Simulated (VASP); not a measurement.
# ScAl (Pm-3m) in VASP: further runs, part 6 of 7

VASP 6.6.1. The steps go on from the part before.

**83. Equation of state, PBEsol, 19.72 Å³/atom**

File INCAR:

```
SYSTEM = ScAl
PREC = Accurate
ENCUT = 400
EDIFF = 1E-6
ISMEAR = 1
SIGMA = 0.2
LREAL = .FALSE.
LASPH = .TRUE.
NELM = 100
ALGO = Normal
ISIF = 2
LWAVE = .FALSE.
LCHARG = .FALSE.
GGA = PS
ADDGRID = .FALSE.
```

File KPOINTS:

```
Automatic mesh
0
G
  10 10 10
  0 0 0
```

File POSCAR:

```
ScAl
1.0
    3.4037209321      0.0000000000      0.0000000000
    0.0000000000      3.4037209321      0.0000000000
    0.0000000000      0.0000000000      3.4037209321
Sc Al
1 1
Direct
    0.5000000000      0.5000000000      0.5000000000
    0.0000000000      0.0000000000      0.0000000000
```

Command:

```bash
$ cat potpaw_PBE.64/Sc_sv/POTCAR potpaw_PBE.64/Al/POTCAR > POTCAR
$ mpirun -np 1 vasp_std > vasp.out
```

Run time: 7.6 s. Hardware: 1 thread of Intel Xeon Platinum 8488C (Sapphire Rapids), shared host; peak memory 0.14 GiB.

These settings aren't checked as converged: the numbers below hold their error.

Results:

```
Free energy            : -11.5994 eV
Pressure               : -3.8 GPa
Band gap on the k mesh : none (metal or under the smearing width)
```

Caveat: the PAW data sets were made with another functional, which shifts forces and pressure a little.

**84. Equation of state, PBEsol, 18.57 Å³/atom**

Edit INCAR of step 83 so:

```diff
@@ -2,3 +2,3 @@
 PREC = Accurate
-ENCUT = 400
+ENCUT = 900
 EDIFF = 1E-6
```

File KPOINTS:

```
Automatic mesh
0
G
  7 7 7
  0 0 0
```

File POSCAR:

```
ScAl
1.0
    3.3363027133      0.0000000000      0.0000000000
    0.0000000000      3.3363027133      0.0000000000
    0.0000000000      0.0000000000      3.3363027133
Sc Al
1 1
Direct
    0.5000000000      0.5000000000      0.5000000000
    0.0000000000      0.0000000000      0.0000000000
```

Potentials or basis: VASP PAW PBE potentials, release 64 (Sc_sv, Al).

Command:

```bash
$ cat potpaw_PBE.64/Sc_sv/POTCAR potpaw_PBE.64/Al/POTCAR > POTCAR
$ mpirun -np 1 vasp_std > vasp.out
```

Wall time 9.9 s (1 thread of Intel Xeon Platinum 8488C (Sapphire Rapids), shared host); peak memory 0.2 GiB.

These settings aren't checked as converged: the numbers below hold their error.

What came out:

| Property | Result |
| --- | --- |
| Free energy | -11.6149 eV |
| Pressure | 0.8 GPa |
| Band gap on the k mesh | none (metal or under the smearing width) |

Caveat: the PAW data sets were made with another functional, which shifts forces and pressure a little.

**85. Equation of state, PBEsol, 19.72 Å³/atom**

INCAR is that of step 84.

KPOINTS is that of step 84.

File POSCAR:

```
ScAl
1.0
    3.4037209321      0.0000000000      0.0000000000
    0.0000000000      3.4037209321      0.0000000000
    0.0000000000      0.0000000000      3.4037209321
Sc Al
1 1
Direct
    0.5000000000      0.5000000000      0.5000000000
    0.0000000000      0.0000000000      0.0000000000
```

Command:

```bash
$ cat potpaw_PBE.64/Sc_sv/POTCAR potpaw_PBE.64/Al/POTCAR > POTCAR
$ mpirun -np 1 vasp_std > vasp.out
```

It took 10 s on 1 thread of Intel Xeon Platinum 8488C (Sapphire Rapids), shared host; peak memory 0.21 GiB.

These settings aren't checked as converged: the numbers below hold their error.

Results:

- Free energy: -11.5916 eV
- Pressure: -3.8 GPa
- Band gap on the k mesh: none (metal or under the smearing width)

Caveat: the PAW data sets were made with another functional, which shifts forces and pressure a little.

**86. Equation of state, PBEsol, 18.57 Å³/atom**

Edit INCAR of step 85 so:

```diff
@@ -2,3 +2,3 @@
 PREC = Accurate
-ENCUT = 900
+ENCUT = 450
 EDIFF = 1E-6
```

File KPOINTS:

```
Automatic mesh
0
G
  10 10 10
  0 0 0
```

File POSCAR:

```
ScAl
1.0
    3.3363027133      0.0000000000      0.0000000000
    0.0000000000      3.3363027133      0.0000000000
    0.0000000000      0.0000000000      3.3363027133
Sc Al
1 1
Direct
    0.5000000000      0.5000000000      0.5000000000
    0.0000000000      0.0000000000      0.0000000000
```

Command:

```bash
$ cat potpaw_PBE.64/Sc_sv/POTCAR potpaw_PBE.64/Al/POTCAR > POTCAR
$ mpirun -np 1 vasp_std > vasp.out
```

Run time: 7 s. Hardware: 1 thread of Intel Xeon Platinum 8488C (Sapphire Rapids), shared host; peak memory 0.15 GiB.

These settings aren't checked as converged: the numbers below hold their error.

What came out:

| Property | Result |
| --- | --- |
| Free energy | -11.6225 eV |
| Pressure | 0.8 GPa |
| Band gap on the k mesh | none (metal or under the smearing width) |

Caveat: the PAW data sets were made with another functional, which shifts forces and pressure a little.

**87. Equation of state, PBEsol, 19.72 Å³/atom**

INCAR is that of step 86.

KPOINTS is that of step 86.

File POSCAR:

```
ScAl
1.0
    3.4037209321      0.0000000000      0.0000000000
    0.0000000000      3.4037209321      0.0000000000
    0.0000000000      0.0000000000      3.4037209321
Sc Al
1 1
Direct
    0.5000000000      0.5000000000      0.5000000000
    0.0000000000      0.0000000000      0.0000000000
```

Potentials or basis: VASP PAW PBE potentials, release 64 (Sc_sv, Al).

Command:

```bash
$ cat potpaw_PBE.64/Sc_sv/POTCAR potpaw_PBE.64/Al/POTCAR > POTCAR
$ mpirun -np 1 vasp_std > vasp.out
```

It took 7.7 s on 1 thread of Intel Xeon Platinum 8488C (Sapphire Rapids), shared host; peak memory 0.15 GiB.

The run converged, but some of its settings lie outside the range that counts as converged, so its numbers aren't taken as properties of the crystal.

What came out:

| Quantity | Value |
| --- | --- |
| Free energy | -11.5994 eV |
| Pressure | -3.8 GPa |
| Band gap on the k mesh | none (metal or under the smearing width) |

Caveat: the PAW data sets were made with another functional, which shifts forces and pressure a little.

**88. Equation of state, PBEsol, 18.57 Å³/atom**

Edit INCAR of step 87 so:

```diff
@@ -5,3 +5,3 @@
 ISMEAR = 1
-SIGMA = 0.2
+SIGMA = 0.4
 LREAL = .FALSE.
```

KPOINTS is that of step 87.

File POSCAR:

```
ScAl
1.0
    3.3363027133      0.0000000000      0.0000000000
    0.0000000000      3.3363027133      0.0000000000
    0.0000000000      0.0000000000      3.3363027133
Sc Al
1 1
Direct
    0.5000000000      0.5000000000      0.5000000000
    0.0000000000      0.0000000000      0.0000000000
```

Command:

```bash
$ cat potpaw_PBE.64/Sc_sv/POTCAR potpaw_PBE.64/Al/POTCAR > POTCAR
$ mpirun -np 1 vasp_std > vasp.out
```

It took 7.5 s on 1 thread of Intel Xeon Platinum 8488C (Sapphire Rapids), shared host; peak memory 0.15 GiB.

The run converged, but some of its settings lie outside the range that counts as converged, so its numbers aren't taken as properties of the crystal.

What came out:

| Item | Value |
| --- | --- |
| Free energy | -11.6171 eV |
| Pressure | 0.7 GPa |
| Band gap on the k mesh | none (metal or under the smearing width) |

Caveat: the PAW data sets were made with another functional, which shifts forces and pressure a little.

**89. Equation of state, PBEsol, 19.72 Å³/atom**

INCAR is that of step 88.

KPOINTS is that of step 88.

File POSCAR:

```
ScAl
1.0
    3.4037209321      0.0000000000      0.0000000000
    0.0000000000      3.4037209321      0.0000000000
    0.0000000000      0.0000000000      3.4037209321
Sc Al
1 1
Direct
    0.5000000000      0.5000000000      0.5000000000
    0.0000000000      0.0000000000      0.0000000000
```

Command:

```bash
$ cat potpaw_PBE.64/Sc_sv/POTCAR potpaw_PBE.64/Al/POTCAR > POTCAR
$ mpirun -np 1 vasp_std > vasp.out
```

It took 7.2 s on 1 thread of Intel Xeon Platinum 8488C (Sapphire Rapids), shared host; peak memory 0.15 GiB.

The run converged, but some of its settings lie outside the range that counts as converged, so its numbers aren't taken as properties of the crystal.

Results:

```yaml
Free_energy: -11.5936 eV
Pressure: -3.8 GPa
Band_gap_on_the_k_mesh: none (metal or under the smearing width)
```

Caveat: the PAW data sets were made with another functional, which shifts forces and pressure a little.

**90. Equation of state, PBEsol, 18.57 Å³/atom**

Edit INCAR of step 89 so:

```diff
@@ -5,3 +5,3 @@
 ISMEAR = 1
-SIGMA = 0.4
+SIGMA = 0.1
 LREAL = .FALSE.
```

KPOINTS is that of step 89.

File POSCAR:

```
ScAl
1.0
    3.3363027133      0.0000000000      0.0000000000
    0.0000000000      3.3363027133      0.0000000000
    0.0000000000      0.0000000000      3.3363027133
Sc Al
1 1
Direct
    0.5000000000      0.5000000000      0.5000000000
    0.0000000000      0.0000000000      0.0000000000
```

Potentials or basis: VASP PAW PBE potentials, release 64 (Sc_sv, Al).

Command:

```bash
$ cat potpaw_PBE.64/Sc_sv/POTCAR potpaw_PBE.64/Al/POTCAR > POTCAR
$ mpirun -np 1 vasp_std > vasp.out
```

Wall time 6.9 s (1 thread of Intel Xeon Platinum 8488C (Sapphire Rapids), shared host); peak memory 0.15 GiB.

These settings aren't checked as converged: the numbers below hold their error.

What came out:

| Item | Value |
| --- | --- |
| Free energy | -11.6224 eV |
| Pressure | 0.8 GPa |
| Band gap on the k mesh | none (metal or under the smearing width) |

Caveat: the PAW data sets were made with another functional, which shifts forces and pressure a little.

**91. Equation of state, PBEsol, 19.72 Å³/atom**

INCAR is that of step 90.

KPOINTS is that of step 90.

File POSCAR:

```
ScAl
1.0
    3.4037209321      0.0000000000      0.0000000000
    0.0000000000      3.4037209321      0.0000000000
    0.0000000000      0.0000000000      3.4037209321
Sc Al
1 1
Direct
    0.5000000000      0.5000000000      0.5000000000
    0.0000000000      0.0000000000      0.0000000000
```

Command:

```bash
$ cat potpaw_PBE.64/Sc_sv/POTCAR potpaw_PBE.64/Al/POTCAR > POTCAR
$ mpirun -np 1 vasp_std > vasp.out
```

Wall time 7 s (1 thread of Intel Xeon Platinum 8488C (Sapphire Rapids), shared host); peak memory 0.14 GiB.

These settings aren't checked as converged: the numbers below hold their error.

Results:

- Free energy: -11.5994 eV
- Pressure: -3.8 GPa
- Band gap on the k mesh: none (metal or under the smearing width)

Caveat: the PAW data sets were made with another functional, which shifts forces and pressure a little.

**92. Equation of state, PBEsol, 18.57 Å³/atom**

Edit INCAR of step 91 so:

```diff
@@ -5,3 +5,3 @@
 ISMEAR = 1
-SIGMA = 0.1
+SIGMA = 0.05
 LREAL = .FALSE.
```

KPOINTS is that of step 91.

File POSCAR:

```
ScAl
1.0
    3.3363027133      0.0000000000      0.0000000000
    0.0000000000      3.3363027133      0.0000000000
    0.0000000000      0.0000000000      3.3363027133
Sc Al
1 1
Direct
    0.5000000000      0.5000000000      0.5000000000
    0.0000000000      0.0000000000      0.0000000000
```

Command:

```bash
$ cat potpaw_PBE.64/Sc_sv/POTCAR potpaw_PBE.64/Al/POTCAR > POTCAR
$ mpirun -np 1 vasp_std > vasp.out
```

Wall time 6.4 s (1 thread of Intel Xeon Platinum 8488C (Sapphire Rapids), shared host); peak memory 0.15 GiB.

These settings aren't checked as converged: the numbers below hold their error.

What came out:

* Free energy: -11.6222 eV
* Pressure: 0.8 GPa
* Band gap on the k mesh: none (metal or under the smearing width)

Caveat: the PAW data sets were made with another functional, which shifts forces and pressure a little.

**93. Equation of state, PBEsol, 19.72 Å³/atom**

INCAR is that of step 92.

KPOINTS is that of step 92.

File POSCAR:

```
ScAl
1.0
    3.4037209321      0.0000000000      0.0000000000
    0.0000000000      3.4037209321      0.0000000000
    0.0000000000      0.0000000000      3.4037209321
Sc Al
1 1
Direct
    0.5000000000      0.5000000000      0.5000000000
    0.0000000000      0.0000000000      0.0000000000
```

Potentials or basis: VASP PAW PBE potentials, release 64 (Sc_sv, Al).

Command:

```bash
$ cat potpaw_PBE.64/Sc_sv/POTCAR potpaw_PBE.64/Al/POTCAR > POTCAR
$ mpirun -np 1 vasp_std > vasp.out
```

Run time: 7.7 s. Hardware: 1 thread of Intel Xeon Platinum 8488C (Sapphire Rapids), shared host; peak memory 0.15 GiB.

The run converged, but some of its settings lie outside the range that counts as converged, so its numbers aren't taken as properties of the crystal.

Results:

```
Free energy            : -11.5992 eV
Pressure               : -3.8 GPa
Band gap on the k mesh : none (metal or under the smearing width)
```

Caveat: the PAW data sets were made with another functional, which shifts forces and pressure a little.

**94. Equation of state, PBEsol, 18.57 Å³/atom**

Edit INCAR of step 93 so:

```diff
@@ -5,3 +5,3 @@
 ISMEAR = 1
-SIGMA = 0.05
+SIGMA = 0.02
 LREAL = .FALSE.
```

KPOINTS is that of step 93.

File POSCAR:

```
ScAl
1.0
    3.3363027133      0.0000000000      0.0000000000
    0.0000000000      3.3363027133      0.0000000000
    0.0000000000      0.0000000000      3.3363027133
Sc Al
1 1
Direct
    0.5000000000      0.5000000000      0.5000000000
    0.0000000000      0.0000000000      0.0000000000
```

Command:

```bash
$ cat potpaw_PBE.64/Sc_sv/POTCAR potpaw_PBE.64/Al/POTCAR > POTCAR
$ mpirun -np 1 vasp_std > vasp.out
```

It took 6.4 s on 1 thread of Intel Xeon Platinum 8488C (Sapphire Rapids), shared host; peak memory 0.15 GiB.

These settings aren't checked as converged: the numbers below hold their error.

What came out:

- Free energy: -11.6223 eV
- Pressure: 0.8 GPa
- Band gap on the k mesh: none (metal or under the smearing width)

Caveat: the PAW data sets were made with another functional, which shifts forces and pressure a little.

**95. Equation of state, PBEsol, 19.72 Å³/atom**

INCAR is that of step 94.

KPOINTS is that of step 94.

File POSCAR:

```
ScAl
1.0
    3.4037209321      0.0000000000      0.0000000000
    0.0000000000      3.4037209321      0.0000000000
    0.0000000000      0.0000000000      3.4037209321
Sc Al
1 1
Direct
    0.5000000000      0.5000000000      0.5000000000
    0.0000000000      0.0000000000      0.0000000000
```

Command:

```bash
$ cat potpaw_PBE.64/Sc_sv/POTCAR potpaw_PBE.64/Al/POTCAR > POTCAR
$ mpirun -np 1 vasp_std > vasp.out
```

Wall time 7.2 s (1 thread of Intel Xeon Platinum 8488C (Sapphire Rapids), shared host); peak memory 0.15 GiB.

These settings aren't checked as converged: the numbers below hold their error.

Results:

```
Free energy            : -11.5992 eV
Pressure               : -3.8 GPa
Band gap on the k mesh : none (metal or under the smearing width)
```

Caveat: the PAW data sets were made with another functional, which shifts forces and pressure a little.

**96. Equation of state, PBEsol, 18.57 Å³/atom**

Edit INCAR of step 95 so:

```diff
@@ -4,4 +4,4 @@
 EDIFF = 1E-6
-ISMEAR = 1
-SIGMA = 0.02
+ISMEAR = -5
+SIGMA = 0.2
 LREAL = .FALSE.
```

KPOINTS is that of step 95.

File POSCAR:

```
ScAl
1.0
    3.3363027133      0.0000000000      0.0000000000
    0.0000000000      3.3363027133      0.0000000000
    0.0000000000      0.0000000000      3.3363027133
Sc Al
1 1
Direct
    0.5000000000      0.5000000000      0.5000000000
    0.0000000000      0.0000000000      0.0000000000
```

Potentials or basis: VASP PAW PBE potentials, release 64 (Sc_sv, Al).

Command:

```bash
$ cat potpaw_PBE.64/Sc_sv/POTCAR potpaw_PBE.64/Al/POTCAR > POTCAR
$ mpirun -np 1 vasp_std > vasp.out
```

It took 7.7 s on 1 thread of Intel Xeon Platinum 8488C (Sapphire Rapids), shared host; peak memory 0.15 GiB.

These settings aren't checked as converged: the numbers below hold their error.

Results:

```
Free energy            : -11.6211 eV
Pressure               : 0.6 GPa
Band gap on the k mesh : none (metal or under the smearing width)
```

Caveat: the PAW data sets were made with another functional, which shifts forces and pressure a little; tetrahedron occupations give inexact forces and stress in metals.

**97. Equation of state, PBEsol, 19.72 Å³/atom**

INCAR is that of step 96.

KPOINTS is that of step 96.

File POSCAR:

```
ScAl
1.0
    3.4037209321      0.0000000000      0.0000000000
    0.0000000000      3.4037209321      0.0000000000
    0.0000000000      0.0000000000      3.4037209321
Sc Al
1 1
Direct
    0.5000000000      0.5000000000      0.5000000000
    0.0000000000      0.0000000000      0.0000000000
```

Command:

```bash
$ cat potpaw_PBE.64/Sc_sv/POTCAR potpaw_PBE.64/Al/POTCAR > POTCAR
$ mpirun -np 1 vasp_std > vasp.out
```

Wall time 8 s (1 thread of Intel Xeon Platinum 8488C (Sapphire Rapids), shared host); peak memory 0.15 GiB.

These settings aren't checked as converged: the numbers below hold their error.

Results:

```
Free energy            : -11.5985 eV
Pressure               : -3.9 GPa
Band gap on the k mesh : none (metal or under the smearing width)
```

Caveat: the PAW data sets were made with another functional, which shifts forces and pressure a little; tetrahedron occupations give inexact forces and stress in metals.

**98. Equation of state, PBEsol, 18.57 Å³/atom**

Edit INCAR of step 97 so:

```diff
@@ -4,3 +4,3 @@
 EDIFF = 1E-6
-ISMEAR = -5
+ISMEAR = 0
 SIGMA = 0.2
```

KPOINTS is that of step 97.

File POSCAR:

```
ScAl
1.0
    3.3363027133      0.0000000000      0.0000000000
    0.0000000000      3.3363027133      0.0000000000
    0.0000000000      0.0000000000      3.3363027133
Sc Al
1 1
Direct
    0.5000000000      0.5000000000      0.5000000000
    0.0000000000      0.0000000000      0.0000000000
```

Command:

```bash
$ cat potpaw_PBE.64/Sc_sv/POTCAR potpaw_PBE.64/Al/POTCAR > POTCAR
$ mpirun -np 1 vasp_std > vasp.out
```

It took 7.5 s on 1 thread of Intel Xeon Platinum 8488C (Sapphire Rapids), shared host; peak memory 0.14 GiB.

These settings aren't checked as converged: the numbers below hold their error.

Results:

| Quantity | Value |
| --- | --- |
| Free energy | -11.6301 eV |
| Pressure | 0.8 GPa |
| Band gap on the k mesh | none (metal or under the smearing width) |

Caveat: the PAW data sets were made with another functional, which shifts forces and pressure a little.

**99. Equation of state, PBEsol, 19.72 Å³/atom**

INCAR is that of step 98.

KPOINTS is that of step 98.

File POSCAR:

```
ScAl
1.0
    3.4037209321      0.0000000000      0.0000000000
    0.0000000000      3.4037209321      0.0000000000
    0.0000000000      0.0000000000      3.4037209321
Sc Al
1 1
Direct
    0.5000000000      0.5000000000      0.5000000000
    0.0000000000      0.0000000000      0.0000000000
```

Potentials or basis: VASP PAW PBE potentials, release 64 (Sc_sv, Al).

Command:

```bash
$ cat potpaw_PBE.64/Sc_sv/POTCAR potpaw_PBE.64/Al/POTCAR > POTCAR
$ mpirun -np 1 vasp_std > vasp.out
```

Wall time 7.2 s (1 thread of Intel Xeon Platinum 8488C (Sapphire Rapids), shared host); peak memory 0.14 GiB.

These settings aren't checked as converged: the numbers below hold their error.

What came out:

* Free energy: -11.6081 eV
* Pressure: -3.7 GPa
* Band gap on the k mesh: none (metal or under the smearing width)

Caveat: the PAW data sets were made with another functional, which shifts forces and pressure a little.

**100. Equation of state, PBEsol, 18.57 Å³/atom**

Edit INCAR of step 99 so:

```diff
@@ -4,3 +4,3 @@
 EDIFF = 1E-6
-ISMEAR = 0
+ISMEAR = -1
 SIGMA = 0.2
```

KPOINTS is that of step 99.

File POSCAR:

```
ScAl
1.0
    3.3363027133      0.0000000000      0.0000000000
    0.0000000000      3.3363027133      0.0000000000
    0.0000000000      0.0000000000      3.3363027133
Sc Al
1 1
Direct
    0.5000000000      0.5000000000      0.5000000000
    0.0000000000      0.0000000000      0.0000000000
```

Command:

```bash
$ cat potpaw_PBE.64/Sc_sv/POTCAR potpaw_PBE.64/Al/POTCAR > POTCAR
$ mpirun -np 1 vasp_std > vasp.out
```

It took 7.5 s on 1 thread of Intel Xeon Platinum 8488C (Sapphire Rapids), shared host; peak memory 0.15 GiB.

The run converged, but some of its settings lie outside the range that counts as converged, so its numbers aren't taken as properties of the crystal.

Results:

```
Free energy            : -11.6852 eV
Pressure               : 1.2 GPa
Band gap on the k mesh : none (metal or under the smearing width)
```

Caveat: the PAW data sets were made with another functional, which shifts forces and pressure a little.

**101. Equation of state, PBEsol, 19.72 Å³/atom**

INCAR is that of step 100.

KPOINTS is that of step 100.

File POSCAR:

```
ScAl
1.0
    3.4037209321      0.0000000000      0.0000000000
    0.0000000000      3.4037209321      0.0000000000
    0.0000000000      0.0000000000      3.4037209321
Sc Al
1 1
Direct
    0.5000000000      0.5000000000      0.5000000000
    0.0000000000      0.0000000000      0.0000000000
```

Command:

```bash
$ cat potpaw_PBE.64/Sc_sv/POTCAR potpaw_PBE.64/Al/POTCAR > POTCAR
$ mpirun -np 1 vasp_std > vasp.out
```

Run time: 7.3 s. Hardware: 1 thread of Intel Xeon Platinum 8488C (Sapphire Rapids), shared host; peak memory 0.14 GiB.

The run converged, but some of its settings lie outside the range that counts as converged, so its numbers aren't taken as properties of the crystal.

Results:

| Quantity | Value |
| --- | --- |
| Free energy | -11.6696 eV |
| Pressure | -3.3 GPa |
| Band gap on the k mesh | none (metal or under the smearing width) |

Caveat: the PAW data sets were made with another functional, which shifts forces and pressure a little.

**102. Equation of state, PBEsol, 18.57 Å³/atom**

Edit INCAR of step 101 so:

```diff
@@ -4,3 +4,3 @@
 EDIFF = 1E-6
-ISMEAR = -1
+ISMEAR = 1
 SIGMA = 0.2
```

File KPOINTS:

```
Automatic mesh
0
G
  11 11 11
  0 0 0
```

File POSCAR:

```
ScAl
1.0
    3.3363027133      0.0000000000      0.0000000000
    0.0000000000      3.3363027133      0.0000000000
    0.0000000000      0.0000000000      3.3363027133
Sc Al
1 1
Direct
    0.5000000000      0.5000000000      0.5000000000
    0.0000000000      0.0000000000      0.0000000000
```

Potentials or basis: VASP PAW PBE potentials, release 64 (Sc_sv, Al).

Command:

```bash
$ cat potpaw_PBE.64/Sc_sv/POTCAR potpaw_PBE.64/Al/POTCAR > POTCAR
$ mpirun -np 1 vasp_std > vasp.out
```

Run time: 7.6 s. Hardware: 1 thread of Intel Xeon Platinum 8488C (Sapphire Rapids), shared host; peak memory 0.15 GiB.

The run converged, but some of its settings lie outside the range that counts as converged, so its numbers aren't taken as properties of the crystal.

Results:

| Quantity | Value |
| --- | --- |
| Free energy | -11.6205 eV |
| Pressure | 0.7 GPa |
| Band gap on the k mesh | none (metal or under the smearing width) |

Caveat: the PAW data sets were made with another functional, which shifts forces and pressure a little.

(Continued in part 7 of 7.)
